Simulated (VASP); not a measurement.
Set up this calculation in VASP 6.6.1, as the native input.

```
Task                   : Born charges and dielectric tensor
Functional             : LDA
Potentials or basis    : VASP PAW LDA potentials, release 64 (Sn_d, S)
Cutoff                 : 350 eV
k mesh                 : 8 × 8 × 4
Occupations            : gaussian, width 0.02 eV
Spin                   : no spin polarisation
Further INCAR settings : ALGO = Fast; EDIFF = 1e-08; IBRION = 8; NSW = 1
```

The structure of SnS lies in POSCAR:

```
SnS
1.0
    4.0075700000     -0.0004700000      0.0118600000
    0.0001500000      4.0087600000      0.0107600000
    0.1548600000      1.5361700000     10.7894600000
Sn S
2 2
Direct
    0.2554600000      0.3012000000      0.3668600000
    0.7445400000      0.6988000000      0.6331400000
    0.2453700000      0.2102700000      0.6022000000
    0.7546300000      0.7897300000      0.3978000000
```

One way to write it, as run:

INCAR

```
SYSTEM = SnS
ALGO = Fast
EDIFF = 1E-8
ENCUT = 350
IBRION = 8
ISIF = 2
ISMEAR = 0
LASPH = .True.
LCHARG = .False.
LEPSILON = .True.
LREAL = .False.
LWAVE = .False.
NELM = 80
NSW = 1
PREC = Accurate
SIGMA = 0.02
```

KPOINTS

```
k-points
0
Gamma
  8 8 4
  0 0 0
```

Potentials or basis: VASP PAW LDA potentials, release 64 (Sn_d, S).

Launch:

```sh
$ cat potpaw_LDA.64/Sn_d/POTCAR potpaw_LDA.64/S/POTCAR > POTCAR
$ mpirun -np 1 vasp_std > vasp.out
```

It gave:

```json
{
 "Band gap on the k mesh": "1.09 eV, indirect (least direct gap 1.23 eV)",
 "Electronic dielectric tensor (diagonal)": "11.87, 11.87, 2.02",
 "Born charges (mean of the diagonal)": "Sn +3.45; S -3.45 e",
 "Highest phonon frequency at Γ, LO-TO splitting left out": "299 cm⁻¹",
 "Most unstable mode": "35i cm⁻¹"
}
```

Caveat: some modes are imaginary; spin-orbit coupling is left out, which moves the levels of the heavy elements.

It took 35 min on 1 thread of Intel(R) Xeon(R) 6975P-C (Granite Rapids) (shared host), peak memory 0.88 GiB.
